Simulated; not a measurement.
# BaTiO3: the effect of functional

Crystal: BaTiO3.

```
Ba Ti O
1.0
     4.00600    0.00000    0.00000
     0.00000    4.00600    0.00000
     0.00000    0.00000    4.00600
Ba Ti O
1 1 3
Direct
  0.50000 0.50000 0.50000
  0.00000 0.00000 0.00000
  0.00000 0.00000 0.50000
  0.00000 0.50000 0.00000
  0.50000 0.00000 0.00000
```

Alike in all runs:

* Program: an electronic-structure code
* Task: band structure
* Potentials or basis: all-electron LAPW, scalar-relativistic
* Basis error allowed: 0.002 eV/atom
* k mesh: 7 × 7 × 7
* Occupations: fermi-dirac, width 0.05 eV
* Spin: no spin polarisation

```tsv
functional	cutoff	gap on the mesh (eV)	pressure (GPa)
PBEsol	358 eV (chosen from the basis error)	1.82	-4.6
LDA	357 eV (chosen from the basis error)	1.78	-9.3
r2SCAN	358 eV (chosen from the basis error)	?	?
PBE	358 eV (chosen from the basis error)	1.86	1.7
```

Q: What does the run with functional r2SCAN give?

A: gap on the mesh 2.21 eV; pressure -1.6 GPa.

Caveats: spin-orbit coupling is left out, which moves the levels of the heavy elements.

A k mesh can miss the band edges.

Wall times with 5 atoms in the input: LDA band structure, 20 s; PBE band structure, 20 s; PBEsol band structure, 20 s; r2SCAN band structure, 23 s. They ran on 4 threads of Arm Neoverse N1. The times give a sense of scale, and aren't a controlled comparison. The hosts were shared with other jobs. The program was a development build.
